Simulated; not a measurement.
# W (Im-3m): settings compared

The runs below take W through elastic constants, ladder of functionals, with r2SCAN, RPBE+D3(BJ)-ATM.

Program: an electronic-structure code. These are calculated values, not measurements. Logs are shortened: lines on timing, memory, paths and dates and some standing lists are left out, and cuts for length are marked.

## Step 1: The structure

The structure is cubic, space group Im-3m (No. 229). The conventional cell has a = 3.165 Å, b = 3.165 Å, c = 3.165 Å, α = 90.00°, β = 90.00°, γ = 90.00°. W (site symmetry m-3m) has 8 W at 2.74 Å as nearest neighbours.

## Step 2: Elastic constants, r2SCAN

Input file input.yaml:

```yaml
crystal:
  lattice:
    - [-1.582345, 1.582345, 1.582345]
    - [1.582345, -1.582345, 1.582345]
    - [1.582345, 1.582345, -1.582345]
  atoms:
    - { symbol: W, position: [0.0, 0.0, 0.0] }
hamiltonian:
  xc: r2scan
  pseudopotentials: { kind: paw, level: accurate }
kpoints:
  mp_grid: { grid: [8, 8, 8] }
scf:
  occupations: { method: methfessel_paxton, width: 0.005 }
  mixing: { preconditioner: resta }
  convergence: { dr2_threshold: 1.0e-11 }
output:
  forces: true
  stress: true
elastic:
  mode: relaxed_ion
  stencil: two_point
```

Potentials or basis: built-in PAW earlier set.

Launch:

```console
dft run input.yaml --threads 1 --pin off --max-ram 2560MiB --backend cpu --events-out ev --progress --plain --runs-dir out
```

Log:

```text
Warning: RAYON_NUM_THREADS=1 ignored (pool sized by the plan → 1); use --threads N
W: no accurate dataset and no `high` cutoffs over those recommended for this run, though `hamiltonian.pseudopotentials.level` is `accurate`: for each of these the run reads a file's first dataset; to run at a higher cutoff, type a higher `basis.ecutwfc`
Engine: dft, aarch64-unknown-linux-gnu
Pseudopotentials: kind: paw, level: accurate
Pseudopotential: W, paw, valence charge 28, recommended cutoff 950 eV (meta_gga), W.paw
Functional definition: r2SCAN
  parameter k0 = 0.174
  parameter k1 = 0.065
  parameter a1 = 4.9479
  exchange = r2scan_x(k0 = k0, k1 = k1, a1 = a1)
  correlation = r2scan_c
Crystal: 1 atoms, lattice volume = 15.848 Å³
Basis set: ecut = 950 eV, 1055 PW (Γ), exchange–correlation on 120×120×120 points (64 copies of the dense FFT grid, shifted against one another)
Bands: 18, of which v1, the nominal top of the filled ones, is band 14 counted from 1 (13 counted from 0)
Symmetry: 48 space group operations
Space group: Im-3m (ITA 229), of the structure as read, at distance tolerance 2.5e-5 Å
k-points: 29 of 512
Non-local potential: W, projectors of the file, l = 0: 3, l = 1: 3, l = 2: 2, l = 3: 3
PAW form: soft (Blöchl's): semilocal exchange-correlation on the pseudo side does not see the compensation charge
PAW frozen core: W, regenerated for the run's functional (the file was generated under x = pbe(κ = 0.804, μ = 0.2195149727645171), c = pbe(β = 0.06672455060314922))
PAW one-centre angular grid: W, 974 points (default); XC on 224 Gauss nodes
Initial density: superposition of atomic densities (chi_scale 0.1, normalization cell)
Initial wavefunctions: pseudopotential atomic-orbital guess
Functional: x = r2scan, c = r2scan; τ floored in thin density (d = 2e-4 eV/Å³)
iter 1 solved again at ethr=1.60e-3 eV; its pass at ethr=3.10e-3 eV (dr2=4.48e-1 eV) is discarded
SCF iter   1: F=—  HF=-17892.247733 eV  |F-HF|=—  |Δ(HF+E_count)|=         —  Δρ=6.11e-2  dr2=4.48e-1  dr2_τ=4.99e-2  ethr=1.60e-3  ⟨swp⟩=1.1  Hψ=3424  notcnv=0
preconditioner: resta → Resta (q_TF=auto, 3.000 Å⁻¹)  ε∞=3.4, the Penn estimate 3.3841723840338633  [insulator: Δε(μ)=0.512 eV  Ē_g=30.803 eV  σ=0.005 eV  W_gap=1.00  ℏωp=47.6 eV]
SCF iter   2: F=—  HF=-17892.231829 eV  |F-HF|=—  |Δ(HF+E_count)|=   1.59e-2  S|Δr|=    0.00e0  Δρ=3.59e-2  dr2=1.26e-1  dr2_τ=1.12e-2  ethr=1.60e-3  ⟨swp⟩=2.2  Hψ=757  notcnv=0
SCF iter   3: F=—  HF=-17892.239270 eV  |F-HF|=—  |Δ(HF+E_count)|=   7.44e-3  S|Δr|=    0.00e0  Δρ=7.00e-3  dr2=3.75e-3  dr2_τ=2.86e-3  ethr=4.50e-4  ⟨swp⟩=2.8  Hψ=1052  notcnv=0
SCF iter   4: F=—  HF=-17892.238123 eV  |F-HF|=—  |Δ(HF+E_count)|=   1.15e-3  S|Δr|=    0.00e0  Δρ=2.56e-3  dr2=3.75e-4  dr2_τ=9.96e-5  ethr=1.34e-5  ⟨swp⟩=3.0  Hψ=1238  notcnv=0
SCF iter   5: F=—  HF=-17892.238454 eV  |F-HF|=—  |Δ(HF+E_count)|=   3.31e-4  S|Δr|=    0.00e0  Δρ=3.38e-4  dr2=6.58e-6  dr2_τ=1.21e-6  ethr=1.34e-6  ⟨swp⟩=4.0  Hψ=1154  notcnv=0  defer=1
SCF iter   6: F=—  HF=-17892.238468 eV  |F-HF|=—  |Δ(HF+E_count)|=   1.33e-5  S|Δr|=    0.00e0  Δρ=4.06e-5  dr2=1.09e-7  dr2_τ=2.94e-8  ethr=2.35e-8  ⟨swp⟩=2.4  Hψ=1035  notcnv=0  defer=1
SCF iter   7: F=—  HF=-17892.238460 eV  |F-HF|=—  |Δ(HF+E_count)|=   7.83e-6  S|Δr|=    0.00e0  Δρ=5.92e-6  dr2=3.40e-9  dr2_τ=7.55e-10  ethr=3.88e-10  ⟨swp⟩=2.3  Hψ=939  notcnv=0  defer=1
SCF iter   8: F=—  HF=-17892.238460 eV  |F-HF|=—  |Δ(HF+E_count)|=  9.57e-10  S|Δr|=    0.00e0  Δρ=1.14e-6  dr2=1.70e-10  dr2_τ=7.32e-11  ethr=1.22e-11  ⟨swp⟩=2.1  Hψ=922  notcnv=0  defer=1
SCF iter   9: F=-17892.238460 eV  HF=-17892.238460 eV  |F-HF|=7.28e-12  |Δ(HF+E_count)|=  2.91e-11  S|Δr|=    0.00e0  Δρ=1.13e-7  dr2=8.58e-13  dr2_τ=1.58e-12  ethr=1.00e-12  ⟨swp⟩=8.2  Hψ=2711  notcnv=0
SCF 1 converged in 9 iterations: F = -17892.238460 eV  dr2 = 8.58e-13
Initial density: handed on by an earlier stage of this run
Initial wavefunctions: those handed on with the density
iter 1 solved again at ethr=1.00e-12 eV; its pass at ethr=3.10e-3 eV (dr2=8.77e-13 eV) is discarded
SCF iter   1: F=—  HF=-17892.238460 eV  |F-HF|=—  |Δ(HF+E_count)|=         —  Δρ=1.13e-7  dr2=8.61e-13  dr2_τ=1.60e-12  ethr=1.00e-12  ⟨swp⟩=2.3  Hψ=2952  notcnv=0
preconditioner: resta → Resta (q_TF=auto, 3.000 Å⁻¹)  ε∞=3.3, the Penn estimate 3.300608045514977  [insulator: Δε(μ)=0.682 eV  Ē_g=31.357 eV  σ=0.005 eV  W_gap=1.00  ℏωp=47.6 eV]
SCF iter   2: F=-17892.238460 eV  HF=-17892.238460 eV  |F-HF|=0.00e0  |Δ(HF+E_count)|=  1.09e-10  S|Δr|=    0.00e0  Δρ=6.79e-8  dr2=3.53e-13  dr2_τ=3.80e-14  ethr=1.00e-12  ⟨swp⟩=6.7  Hψ=2378  notcnv=0
SCF 2 converged in 2 iterations: F = -17892.238460 eV  dr2 = 3.53e-13
Crystal: 1 atoms, lattice volume = 15.816 Å³
Symmetry: 16 space group operations
k-points: 59 of 512
[... 26 lines left out ...]
SCF iter   4: F=—  HF=-17892.238424 eV  |F-HF|=—  |Δ(HF+E_count)|=   4.55e-8  S|Δr|=    0.00e0  Δρ=4.27e-6  dr2=8.47e-10  dr2_τ=1.88e-10  ethr=6.62e-10  ⟨swp⟩=2.0  Hψ=2009  notcnv=0  defer=9
SCF iter   5: F=—  HF=-17892.238424 eV  |F-HF|=—  |Δ(HF+E_count)|=  2.98e-10  S|Δr|=    0.00e0  Δρ=1.03e-6  dr2=1.13e-10  dr2_τ=2.23e-11  ethr=3.03e-12  ⟨swp⟩=2.3  Hψ=3072  notcnv=0  defer=9
SCF iter   6: F=—  HF=-17892.238424 eV  |F-HF|=—  |Δ(HF+E_count)|=  4.37e-11  S|Δr|=    0.00e0  Δρ=4.28e-7  dr2=2.62e-11  dr2_τ=2.56e-12  ethr=1.00e-12  ⟨swp⟩=2.7  Hψ=3379  notcnv=0  defer=9
SCF iter   7: F=-17892.238424 eV  HF=-17892.238424 eV  |F-HF|=7.28e-12  |Δ(HF+E_count)|=  1.46e-11  S|Δr|=    0.00e0  Δρ=2.01e-7  dr2=5.44e-12  dr2_τ=3.39e-13  ethr=1.00e-12  ⟨swp⟩=6.9  Hψ=7888  notcnv=0
SCF 5 converged in 7 iterations: F = -17892.238424 eV  dr2 = 5.44e-12
iter 1 solved again at ethr=1.00e-12 eV; its pass at ethr=3.10e-3 eV (dr2=1.72e-10 eV) is discarded
SCF iter   1: F=—  HF=-17892.238424 eV  |F-HF|=—  |Δ(HF+E_count)|=         —  Δρ=1.92e-6  dr2=1.82e-10  dr2_τ=1.22e-9  ethr=1.00e-12  ⟨swp⟩=3.7  Hψ=12150  notcnv=0  defer=9
preconditioner: resta → Resta (q_TF=auto, 3.000 Å⁻¹)  ε∞=3.3, the Penn estimate 3.3006251559476016  [insulator: Δε(μ)=0.654 eV  Ē_g=31.357 eV  σ=0.005 eV  W_gap=1.00  ℏωp=47.6 eV]
SCF iter   2: F=—  HF=-17892.238424 eV  |F-HF|=—  |Δ(HF+E_count)|=   1.94e-9  S|Δr|=    0.00e0  Δρ=1.40e-6  dr2=1.06e-10  dr2_τ=6.30e-12  ethr=1.00e-12  ⟨swp⟩=2.0  Hψ=3031  notcnv=0  defer=9
SCF iter   3: F=-17892.238424 eV  HF=-17892.238424 eV  |F-HF|=3.64e-12  |Δ(HF+E_count)|=  4.00e-11  S|Δr|=    0.00e0  Δρ=3.92e-7  dr2=8.05e-12  dr2_τ=6.30e-12  ethr=1.00e-12  ⟨swp⟩=5.8  Hψ=9306  notcnv=0
SCF 6 converged in 3 iterations: F = -17892.238424 eV  dr2 = 8.05e-12
SCF converged after 2 iterations
Stability not checked: this state was not tested for a lower state beside it, because cold or Methfessel-Paxton smearing, or corrected tetrahedra, fill the levels in a way that the test cannot read (fill_not_monotonic; see scf.lower_state_search)
Free energy (F): -17892.238460 eV
Harris-Foulkes:  -17892.238460 eV  (|F-HF|=0.00e0)
Internal energy: -17892.238460 eV  (E = F + TS)
E sigma→0 (E₀):  -17892.238460 eV
Fermi energy:    27.371359 eV
Step filling:    the computed levels leave a gap of 0.6816 eV = 136.3 smearing widths at the electron count; against every level under it full and every level over it empty, smearing changes F+E_penalty+E_count by +0.00e0 meV and its σ→0 estimate by +0.00e0 meV
--- Per-component energies (eV) ---
  E_band       = -40.458088
  E_kinetic    = 772.465745
  E_local      = -8872.811971  (includes V_loc(G=0)·N_el)
  E_nonlocal   = 1663.326570
  E_hartree    = 2838.571992
  E_xc         = -266.347906
  E_vxc        = -353.848578  (∫ρ·V_xc dr)
  E_paw        = -7535.855369  (= ΣΔE_a)
  E_vpaw       = 1049.062680  (= ΣTr[D̂ρ^β])
  E_aug_tail   = -0.000000  (compensation charges beyond the density's cutoff)
  E_vtau       = 24.203464  (kinetic-family band-sum trace: ∫τ·v_τ [+ j·A + Jᵃ·Aᵃ] dr)
  E_ewald      = -6491.074710
  E_core_change = -0.512811  (= ΣΔE_core)
  E_smearing   = -0.000000  (= −TS)
  E_closure    = -0.000000  (closes the sum)
  Σ components = -17892.238460   (vs F -17892.238460, Δ=0.00e0)
--- Forces (eV/Å), atoms counted from 1 ---
  atom   1  W      0.00000000    -0.00000000    -0.00000000
  max |Σ_I F_I| component: 1.08e-30 eV/Å
--- Stress (GPa, compression-positive) ---
        1.624707       0.000000       0.000000
       -0.000000       1.624707       0.000000
        0.000000       0.000000       1.624707
  P = ⅓ Tr σ = 1.6247 GPa (16.247 kbar)
--- Band table (eV; the first three rows and the last of 29) ---
  k-point 0: bands = ["-48.4890", "-11.3500", "-11.3500", "-11.3500", "-1.1646", "-1.1646", "-1.1646", "-1.1387", "-1.1387", "-1.1387", "-1.0644", "17.4424", "26.2757", "26.2757", "26.2757", "30.1308", "30.1308", "42.7052"]
  k-point 1: bands = ["-48.4673", "-11.5665", "-11.4173", "-11.3511", "-1.1625", "-1.1597", "-1.1589", "-1.1437", "-1.1406", "-1.1399", "-1.0714", "18.2076", "25.8269", "26.1223", "27.0306", "29.5471", "30.1428", "43.2643"]
  k-point 2: bands = ["-48.4145", "-12.0667", "-11.5771", "-11.3538", "-1.1603", "-1.1578", "-1.1478", "-1.1469", "-1.1425", "-1.1399", "-1.0854", "19.9805", "24.8945", "25.6273", "29.1550", "29.4118", "30.3163", "42.9386"]
  k-point 28: bands = ["-48.2286", "-12.3132", "-12.3132", "-12.3132", "-1.1650", "-1.1650", "-1.1650", "-1.1558", "-1.1118", "-1.1118", "-1.1118", "21.5530", "21.5530", "32.9024", "32.9024", "32.9024", "36.1362", "36.1362"]
--- Elastic constants: 2 strain directions × 2 members + reference (group order 48) ---
  dense FFT box of the reference and of every strained cell: 30×30×30
  strains applied: 11, 23; error gains: componentwise 1.00 (the most a stress slope's error grows in a printed constant), spectral 1.73 (1 for all six strains in a standard setting)
  C = ∂σ_k/∂η_j (tension-positive GPa; Voigt order 11 22 33 23 13 12):
       634.585    176.614    176.614     -0.000      0.000      0.000
       176.614    634.585    176.614     -0.000      0.000      0.000
       176.614    176.614    634.585     -0.000      0.000      0.000
        -0.000     -0.000      0.000    182.224      0.000     -0.000
        -0.000      0.000      0.000     -0.000    182.224     -0.000
         0.000     -0.000      0.000     -0.000     -0.000    182.224
  reference stress σ⁰ (GPa):     -1.625     -1.625     -1.625      0.000      0.000     -0.000
  C* (energy form; C + prestress term) asymmetry max|C*_kj − C*_jk| = 2.842e-14 GPa — a small one proves nothing (zero by symmetry where the batch's group is 432, −43m or m−3m); a large one is finite-difference/SCF noise where every solve meets its electron count
  moduli (Voigt/Reuss/Hill, GPa): K = 329.27/329.27/329.27   G = 200.93/198.43/199.68   E = 498.31   ν = 0.248
  mechanically stable: yes (min eigenvalue of sym C = 182.22 GPa)
  strain η (Voigt 11):  stress-route row diagonal C_11 = 634.58 GPa, energy-path curvature d²(F+E_count+ΔE)/dδ²/Ω₀ = 634.56 GPa
         δ    σ_11 (GPa)             F (eV)   n_scf  n_hpsi   n_pw
    -2.000e-3      -2.9031      -17892.2380122       8   23659   1088   relax 0 steps, max|allowed force component| 0.00e0 eV/Å
     2.000e-3      -0.3648      -17892.2386567       4   20334   1088   relax 0 steps, max|allowed force component| 0.00e0 eV/Å
  strain η (Voigt 23):  stress-route row diagonal C_44 = 182.22 GPa, energy-path curvature d²(F+E_count+ΔE)/dδ²/Ω₀ = 183.05 GPa
         δ    σ_23 (GPa)             F (eV)   n_scf  n_hpsi   n_pw
    -2.000e-3      -0.3644      -17892.2384238       7   35030   1088   relax 0 steps, max|allowed force component| 0.00e0 eV/Å
     2.000e-3       0.3645      -17892.2384238       3   26311   1088   relax 0 steps, max|allowed force component| 0.00e0 eV/Å
```

It took 38 s on 1 thread of Arm Neoverse V1, shared host; peak memory 0.49 GiB.

Results:

| Quantity | Value |
| --- | --- |
| Free energy | -17892.2385 eV |
| Pressure | 1.6 GPa |
| Band gap on the k mesh | 0.68 eV |
| Elastic constants C11, C12, C44 | 635, 177, 182 GPa |
| Voigt bulk modulus | 329 GPa |

Elastic tensor in Voigt notation (GPa, in the Cartesian axes of the cell as first typed):
```
635 177 177   0   0   0
177 635 177   0   0   0
177 177 635   0   0   0
  0   0   0 182   0   0
  0   0   0   0 182   0
  0   0   0   0   0 182
```

Caveat: spin-orbit coupling is left out, which moves the levels of the heavy elements; the PAW data sets come from PBE, with cores solved anew for the run's functional, which leaves a small shift of forces and pressure. r2SCAN opens gaps a little over a GGA but as a rule still falls short of measured ones.

(Part 1 of 2 ends here.)
